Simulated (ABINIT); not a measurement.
# AlAs (F-43m) in ABINIT: notebook

One crystal, AlAs, is run at these levels: r2SCAN, PBE, PBEsol; tasks: single point.

All numbers are computed with ABINIT 10.8.3 (patched build); they aren't measurements. Logs are shortened: lines on timing, memory, paths and dates and some standing lists are left out, and cuts for length are marked. The log counts tension as positive stress, the text compression.

## Step 1: The structure

Symmetry: F-43m, No. 216, cubic system. The conventional cell has a = 5.661 Å, b = 5.661 Å, c = 5.661 Å, α = 90.00°, β = 90.00°, γ = 90.00°. As (site symmetry -43m) is surrounded by 4 Al at 2.45 Å. Al (site symmetry -43m) is surrounded by 4 As at 2.45 Å.

## Step 2: Single point, r2SCAN

run.abi reads:

```
# Pseudopotentials
pp_dirpath "./"
pseudos "As.GGA_PBE-JTH.xml, Al.GGA_PBE-JTH.xml"

# Structure
acell 7.5641769609 7.5641769609 7.5641769609
rprim
     0.0000000000     0.7071067812     0.7071067812
     0.7071067812     0.0000000000     0.7071067812
     0.7071067812     0.7071067812     0.0000000000
ntypat 2
znucl 33 13
natom 2
typat 1 2
xred
     0.7500000000     0.7500000000     0.7500000000
     0.0000000000     0.0000000000     0.0000000000

# Plane-wave basis
ecut 653.073270 eV
pawecutdg 46.0

# k points
kptopt 1
ngkpt 5 5 5
nshiftk 1
shiftk 0.0 0.0 0.0

# Exchange and correlation
ixc -497498
usekden 1
pawxcdev 0

# Bands and occupations
nband 13
occopt 3
tsmear 0.00183747

# SCF cycle
nstep 100
tolvrs 1.0e-7

# Output
iomode 3
prtwf 0
prtden 0
prteig 0
prtebands 0
prtvol 2
```

Potentials or basis: JTH PAW PBE v2.0.

The run is started by

```
abinit run.abi > log 2>&1
```

run.abo:

```text
.Version 10.8.3 of ABINIT
 Symmetries : space group F-4 3 m (#216); Bravais cF (face-center cubic)
================================================================================
 Values of the parameters that define the memory need of the present run
     intxc =       0    ionmov =       0      iscf =      17    lmnmax =      18
     lnmax =       6     mgfft =      36  mpssoang =       3    mqgrid =    3001
     natom =       2  nloc_mem =       2    nspden =       1   nspinor =       1
    nsppol =       1      nsym =      24    n1xccc =       1    ntypat =       2
    occopt =       3   xclevel =       2
       mpw =        1736          nfft =       46656          nkpt =          10
 PAW method is used; the additional fine FFT grid is defined by:
   mgfftf=        48    nfftf =    110592
================================================================================
================================================================================

--------------------------------------------------------------------------------
------------- Echo of variables that govern the present computation ------------
--------------------------------------------------------------------------------
 -outvars: echo values of preprocessed input variables --------
            acell      7.5641769609E+00  7.5641769609E+00  7.5641769609E+00 Bohr
              amu      7.49215900E+01  2.69815390E+01
             ecut      2.40000000E+01 Hartree
              ixc     -497498
         kptrlatt        5    0    0      0    5    0      0    0    5
          kptrlen      3.78208848E+01
            natom           2
            nband          13
            ngfft          36      36      36
          ngfftdg          48      48      48
             nkpt          10
            nstep         100
             nsym          24
           ntypat           2
           occopt           3
        pawecutdg      4.60000000E+01 Hartree
         pawxcdev           0
           prtden           0
        prtebands           0
           prteig           0
          prtkden           1
           prtvol           2
            prtwf           0
            rprim      0.0000000000E+00  7.0710678120E-01  7.0710678120E-01
                       7.0710678120E-01  0.0000000000E+00  7.0710678120E-01
                       7.0710678120E-01  7.0710678120E-01  0.0000000000E+00
          spgroup         216
           tolvrs      1.00000000E-07
           tsmear      1.83747000E-03 Hartree
            typat      1  2
          usekden           1
           useylm           1
           xangst      4.2455999972E+00  4.2455999972E+00  4.2455999972E+00
                       0.0000000000E+00  0.0000000000E+00  0.0000000000E+00
            xcart      8.0230212349E+00  8.0230212349E+00  8.0230212349E+00
                       0.0000000000E+00  0.0000000000E+00  0.0000000000E+00
             xred      7.5000000000E-01  7.5000000000E-01  7.5000000000E-01
                       0.0000000000E+00  0.0000000000E+00  0.0000000000E+00
            znucl       33.00000   13.00000

================================================================================

 chkinp: Checking input parameters for consistency.

================================================================================
== DATASET  1 ==================================================================

--- !DatasetInfo
iteration_state: {dtset: 1, }
dimensions: {natom: 2, nkpt: 10, mband: 13, nsppol: 1, nspinor: 1, nspden: 1, mpw: 1736, }
cutoff_energies: {ecut:  24.0, pawecutdg:  46.0, }
electrons: {nelect:   1.80000000E+01, charge:   0.00000000E+00, occopt:   3.00000000E+00, tsmear:   1.83747000E-03, }
meta: {optdriver: 0, ionmov: 0, optcell: 0, iscf: 17, paral_kgb: 0, }
...

 Real(R)+Recip(G) space primitive vectors, cartesian coordinates (Bohr,Bohr^-1):
 R(1)=  0.0000000  5.3486808  5.3486808  G(1)= -0.0934810  0.0934810  0.0934810
 R(2)=  5.3486808  0.0000000  5.3486808  G(2)=  0.0934810 -0.0934810  0.0934810
 R(3)=  5.3486808  5.3486808  0.0000000  G(3)=  0.0934810  0.0934810 -0.0934810
 Unit cell volume ucvol=  3.0603426E+02 bohr^3
 Angles (23,13,12)=  6.00000000E+01  6.00000000E+01  6.00000000E+01 degrees

 Coarse grid specifications (used for wave-functions):

 getcut: wavevector=  0.0000  0.0000  0.0000  ngfft=  36  36  36
         ecut(hartree)=     24.000   => boxcut(ratio)=   2.15809

 Fine grid specifications (used for densities):

 getcut: wavevector=  0.0000  0.0000  0.0000  ngfft=  48  48  48
         ecut(hartree)=     46.000   => boxcut(ratio)=   2.07843

--- Pseudopotential description ------------------------------------------------
- pspini: atom type   1  psp file is ./As.GGA_PBE-JTH.xml
 Pseudopotential format is: paw10
 basis_size (lnmax)=  6 (lmn_size= 18), orbitals=   0   0   1   1   2   2
 Spheres core radius: rc_sph= 2.10391912
 Shapefunction is BESSEL type: shapef(r,l)=aa(1,l)*jl(q(1,l)*r)+aa(2,l)*jl(q(2,l)*r)
 Radius for shape functions =  1.70360438
[... 90 lines left out ...]
  4.42E-11 1.48E-10 2.53E-10 2.35E-10 3.09E-10
   0.2000  0.0000  0.0000    1  2.17662E-10 kpt; spin; max resid(k); each band:
  1.72E-11 8.84E-12 1.25E-11 1.79E-12 2.21E-12 1.73E-10 1.14E-10 9.79E-11
  9.80E-11 1.83E-10 2.18E-10 1.88E-10 1.78E-10
   0.4000  0.0000  0.0000    1  2.43733E-10 kpt; spin; max resid(k); each band:
  4.08E-11 7.49E-12 9.89E-12 7.20E-12 7.30E-12 1.29E-10 1.12E-10 6.82E-11
  6.82E-11 1.78E-10 2.41E-10 2.44E-10 9.24E-11
   0.2000  0.2000  0.0000    1  1.29558E-09 kpt; spin; max resid(k); each band:
  2.79E-11 9.44E-12 1.27E-11 5.53E-12 1.32E-12 1.60E-10 1.13E-10 1.14E-10
  1.14E-10 1.79E-10 2.74E-10 1.84E-10 1.30E-09
   0.4000  0.2000  0.0000    1  1.85461E-10 kpt; spin; max resid(k); each band:
  4.01E-11 2.83E-11 1.01E-11 1.08E-11 4.15E-12 1.31E-10 1.08E-10 1.04E-10
  9.90E-11 1.64E-10 1.85E-10 1.78E-10 1.69E-10
  -0.4000  0.2000  0.0000    1  8.88295E-10 kpt; spin; max resid(k); each band:
  2.06E-11 1.68E-11 7.56E-12 9.77E-12 6.56E-12 9.35E-11 1.28E-10 1.01E-10
  9.84E-11 1.91E-10 2.15E-10 2.31E-10 8.88E-10
  -0.2000  0.2000  0.0000    1  6.38516E-10 kpt; spin; max resid(k); each band:
  2.42E-11 1.02E-11 1.66E-11 3.14E-12 6.81E-12 1.61E-10 1.14E-10 1.10E-10
  9.21E-11 1.68E-10 1.66E-10 1.53E-10 6.39E-10
   0.4000  0.4000  0.0000    1  5.48999E-09 kpt; spin; max resid(k); each band:
  4.05E-11 6.74E-12 9.53E-12 1.57E-11 4.27E-13 7.09E-11 8.82E-11 1.10E-10
  1.10E-10 1.56E-10 1.42E-10 3.48E-10 5.49E-09
  -0.4000  0.4000  0.0000    1  1.89568E-06 kpt; spin; max resid(k); each band:
  4.67E-11 5.70E-12 5.73E-12 1.05E-11 6.53E-12 7.12E-11 7.15E-11 9.31E-11
  1.06E-10 1.53E-10 1.63E-10 2.16E-07 1.90E-06
  -0.4000  0.4000  0.2000    1  1.65136E-08 kpt; spin; max resid(k); each band:
  2.74E-11 2.32E-11 3.41E-12 1.01E-11 6.15E-12 7.64E-11 1.41E-10 5.43E-11
  9.38E-11 1.68E-10 1.88E-10 1.38E-10 1.65E-08
 reduced coordinates (array xred) for    2 atoms
       0.750000000000      0.750000000000      0.750000000000
       0.000000000000      0.000000000000      0.000000000000
 rms dE/dt=  0.0000E+00; max dE/dt=  0.0000E+00; dE/dt below (all hartree)
    1       0.000000000000      0.000000000000      0.000000000000
    2       0.000000000000      0.000000000000      0.000000000000

 cartesian coordinates (angstrom) at end:
    1      4.24559999720579     4.24559999720579     4.24559999720579
    2      0.00000000000000     0.00000000000000     0.00000000000000

 cartesian forces (hartree/bohr) at end:
    1     -0.00000000000000    -0.00000000000000    -0.00000000000000
    2     -0.00000000000000    -0.00000000000000    -0.00000000000000
 frms,max,avg= 0.0000000E+00 0.0000000E+00   0.000E+00  0.000E+00  0.000E+00 h/b

 cartesian forces (eV/Angstrom) at end:
    1     -0.00000000000000    -0.00000000000000    -0.00000000000000
    2     -0.00000000000000    -0.00000000000000    -0.00000000000000
 frms,max,avg= 0.0000000E+00 0.0000000E+00   0.000E+00  0.000E+00  0.000E+00 e/A
 length scales=  7.564176960900  7.564176960900  7.564176960900 bohr
              =  4.002790064230  4.002790064230  4.002790064230 angstroms
 Fermi (or HOMO) energy (hartree) =   0.19884   Average Vxc (hartree)=  -0.34141
 Eigenvalues (hartree) for nkpt=  10  k points:
 kpt#   1, nband= 13, wtk=  0.00800, kpt=  0.0000  0.0000  0.0000 (reduced coord)
  -1.12781   -1.12781   -1.12781   -1.12742   -1.12742   -0.29080    0.16257    0.16257
   0.16257    0.26064    0.33480    0.33480    0.33480
      occupation numbers for kpt#   1
   2.00000    2.00000    2.00000    2.00000    2.00000    2.00000    2.00000    2.00000
   2.00000    0.00000    0.00000    0.00000    0.00000
 kpt#   2, nband= 13, wtk=  0.06400, kpt=  0.2000  0.0000  0.0000 (reduced coord)
  -1.12780   -1.12779   -1.12779   -1.12741   -1.12741   -0.27613    0.06565    0.14922
   0.14922    0.28258    0.35574    0.35574    0.39184
      occupation numbers for kpt#   2
   2.00000    2.00000    2.00000    2.00000    2.00000    2.00000    2.00000    2.00000
   2.00000    0.00000    0.00000    0.00000    0.00000
 kpt#   3, nband= 13, wtk=  0.06400, kpt=  0.4000  0.0000  0.0000 (reduced coord)
  -1.12779   -1.12777   -1.12777   -1.12741   -1.12741   -0.24371   -0.03151    0.13318
   0.13318    0.26215    0.35327    0.35327    0.47145
      occupation numbers for kpt#   3
   2.00000    2.00000    2.00000    2.00000    2.00000    2.00000    2.00000    2.00000
[... 28 lines left out ...]
      occupation numbers for kpt#   8
   2.00000    2.00000    2.00000    2.00000    2.00000    2.00000    2.00000    2.00000
   2.00000    0.00000    0.00000    0.00000    0.00000
 kpt#   9, nband= 13, wtk=  0.09600, kpt= -0.4000  0.4000  0.0000 (reduced coord)
  -1.12782   -1.12774   -1.12773   -1.12743   -1.12739   -0.21501   -0.03481    0.04197
   0.08872    0.25179    0.32969    0.50844    0.51573
      occupation numbers for kpt#   9
   2.00000    2.00000    2.00000    2.00000    2.00000    2.00000    2.00000    2.00000
   2.00000    0.00000    0.00000    0.00000    0.00000
 kpt#  10, nband= 13, wtk=  0.19200, kpt= -0.4000  0.4000  0.2000 (reduced coord)
  -1.12780   -1.12776   -1.12773   -1.12743   -1.12740   -0.22083   -0.02488    0.04448
   0.07878    0.32082    0.36035    0.37544    0.49767
      occupation numbers for kpt#  10
   2.00000    2.00000    2.00000    2.00000    2.00000    2.00000    2.00000    2.00000
   2.00000    0.00000    0.00000    0.00000    0.00000
 Total charge density [el/Bohr^3]
)     Maximum=    3.8837E+00  at reduced coord.    0.7500    0.7500    0.7500
)Next maximum=    3.7533E+00  at reduced coord.    0.7500    0.7500    0.7708
)     Minimum=   -4.5645E-03  at reduced coord.    0.0000    0.0000    0.0000
)Next minimum=   -3.8530E-03  at reduced coord.    0.0208    0.0000    0.0000
   Integrated=    1.8000E+01

--- !EnergyTerms
iteration_state     : {dtset: 1, }
comment             : Components of total free energy in Hartree
kinetic             :  4.77833441841247E+00
hartree             :  4.04230716740666E+01
xc                  : -3.12725190780844E+00
Ewald energy        : -5.35193630206921E+01
psp_core            :  1.16356958952824E+00
local_psp           : -1.04490697781007E+02
PAW spherical_terms :  7.89648460107443E+00
internal            : -1.06875852426425E+02
'-kT*entropy'       : -9.98755481274130E-12
total_energy        : -1.06875852426435E+02
total_energy_eV     : -2.90824010074420E+03
...

--- !EnergyTermsDC
iteration_state     : {dtset: 1, }
comment             : '"Double-counting" decomposition of free energy'
band_energy         : -1.13907431737585E+01
Ewald energy        : -5.35193630206921E+01
psp_core            :  1.16356958952824E+00
xc_dc               : -3.95842630174166E+01
PAW spherical_terms : -3.54503000962365E+00
internal            : -1.06875829631963E+02
'-kT*entropy'       : -9.98755481274130E-12
total_energy_dc     : -1.06875829631973E+02
total_energy_dc_eV  : -2.90823948047527E+03
...

--- !EnergyTermsWithPAWCore
iteration_state     : {dtset: 1, }
comment             : 'Components of total free energy, including PAW core contributions'
Total energy        : -2.50426169463677E+03
Total energy DC     : -2.50426167184230E+03
Total energy (eV)   : -6.81444322337760E+04
Total energy DC (eV): -6.81444316135071E+04
...

 Cartesian components of stress tensor (hartree/bohr^3)
  sigma(1 1)= -2.11057837E-05  sigma(3 2)=  0.00000000E+00
  sigma(2 2)= -2.11057837E-05  sigma(3 1)=  0.00000000E+00
  sigma(3 3)= -2.11057837E-05  sigma(2 1)=  0.00000000E+00

-Cartesian components of stress tensor (GPa)         [Pressure=  6.2095E-01 GPa]
- sigma(1 1)= -6.20953594E-01  sigma(3 2)=  0.00000000E+00
- sigma(2 2)= -6.20953594E-01  sigma(3 1)=  0.00000000E+00
- sigma(3 3)= -6.20953594E-01  sigma(2 1)=  0.00000000E+00

== END DATASET(S) ==============================================================
================================================================================

 -outvars: echo values of variables after computation  --------
            acell      7.5641769609E+00  7.5641769609E+00  7.5641769609E+00 Bohr
           etotal     -1.0687582963E+02
            fcart     -0.0000000000E+00 -0.0000000000E+00 -0.0000000000E+00
                      -0.0000000000E+00 -0.0000000000E+00 -0.0000000000E+00
            rprim      0.0000000000E+00  7.0710678120E-01  7.0710678120E-01
                       7.0710678120E-01  0.0000000000E+00  7.0710678120E-01
                       7.0710678120E-01  7.0710678120E-01  0.0000000000E+00
           strten     -2.1105783689E-05 -2.1105783689E-05 -2.1105783689E-05
                       0.0000000000E+00  0.0000000000E+00  0.0000000000E+00
           xangst      4.2455999972E+00  4.2455999972E+00  4.2455999972E+00
                       0.0000000000E+00  0.0000000000E+00  0.0000000000E+00
             xred      7.5000000000E-01  7.5000000000E-01  7.5000000000E-01
                       0.0000000000E+00  0.0000000000E+00  0.0000000000E+00
 Calculation completed.
```

Wall time 46 s (1 thread of Intel Xeon Platinum 8259CL at 2.50GHz (Skylake/Cascade Lake), shared host); peak memory 0.14 GiB.

What came out:

```yaml
Free_energy: -2908.2395 eV
Pressure: 0.6 GPa
Band_gap_on_the_k_mesh: 2.01 eV, indirect (least direct gap 2.67 eV)
Valence_electrons_inside_the_program's_atomic_spheres: As 12.80; Al 0.72
```

Caveat: totals of a meta-GGA on PAW files have another zero than those of a GGA; the PAW data sets were made with another functional, which shifts forces and pressure a little; an odd mesh through Γ misses points on the zone boundary, where band edges often lie.

## Step 3: Single point, PBE

run.abi reads:

```
# Pseudopotentials
pp_dirpath "./"
pseudos "As.GGA_PBE-JTH.xml, Al.GGA_PBE-JTH.xml"

# Structure
acell 3*1.0
rprim
     0.0000000000     5.3486808231     5.3486808231
     5.3486808231     0.0000000000     5.3486808231
     5.3486808231     5.3486808231     0.0000000000
ntypat 2
znucl 33 13
natom 2
typat 1 2
xcart
     8.0230212347     8.0230212347     8.0230212347
     0.0000000000     0.0000000000     0.0000000000

# Plane-wave basis
ecut 20.0
pawecutdg 40.0

# k points
kptopt 1
ngkpt 6 6 6
nshiftk 1
shiftk 0.0 0.0 0.0

# Exchange and correlation
ixc 11

# Bands and occupations
nband 13
occopt 3
tsmear 0.05 eV

# SCF cycle
nstep 100
tolvrs 1.0e-9

# Output
iomode 3
prtwf 0
prteig 0
prtebands 0
prtvol 2
prtden 1
prtvha 1
prtvclmb 1
prtpot 1
```

Potentials or basis: JTH PAW PBE v2.0.

The run is started by

```
abinit run.abi > log 2>&1
```

It took 13 s on 1 thread of Intel Xeon Platinum 8259CL at 2.50GHz (Skylake/Cascade Lake), shared host; peak memory 0.11 GiB.

The run converged. Its results:

- Free energy: -3156.7877 eV
- Pressure: 2.6 GPa
- Band gap on the k mesh: 1.44 eV, indirect (least direct gap 2.04 eV)
- Valence electrons inside the program's atomic spheres: As 12.77; Al 0.75

Levels at points of the mesh, in eV from the valence-band top:
| k point | band 7 | band 8 | band 9 | band 10 | band 11 | band 12 |
| --- | --- | --- | --- | --- | --- | --- |
| (0.00, 0.00, 0.00) | 0.00 | 0.00 | 0.00 | 2.04 | 4.29 | 4.29 |
| (0.50, 0.00, 0.00) | -5.57 | -0.83 | -0.83 | 2.14 | 4.69 | 4.69 |
| (0.50, 0.50, 0.00) | -5.43 | -2.17 | -2.17 | 1.44 | 2.30 | 10.32 |

[end of part 1 of 2]
